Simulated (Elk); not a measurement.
The system is CaO.

```xyz
2
Lattice="0.0000 2.4036 2.4036 2.4036 0.0000 2.4036 2.4036 2.4036 0.0000" Properties=species:S:1:pos:R:3 pbc="T T T"
Ca    0.0000    0.0000    0.0000
O     2.4036    2.4036    2.4036
```

The cell is a database's computed one.

Base run:

| Quantity | Value |
| --- | --- |
| Program | Elk 11.2.3 (patched build) |
| Functional | LDA |
| Potentials or basis | APW+lo |
| rgkmax | 8 |
| k mesh | 10 × 10 × 10 |
| Occupations | fermi-dirac, width 0.05 eV |
| Spin | no spin polarisation |

Its results: band gap on the k mesh 3.48 eV, indirect (least direct gap 3.86 eV).

Task: The run is repeated on the same cell with these changes: functional from LDA to TB-mBJ. What comes out?

Result: Band gap on the k mesh 5.21 eV, indirect (least direct gap 5.53 eV).

Caveats: this is a model potential without an energy functional, so only levels have meaning (some runs).

Wall time of the runs with 2 atoms in the input: LDA band structure, 8.4 s; TB-mBJ band structure, 35 s. They ran on 4 threads of AMD EPYC 7R43 (Zen 3). Launch command: `OMP_NUM_THREADS=4 elk`. This isn't a like-for-like benchmark. The hosts were shared, so the times are rough.
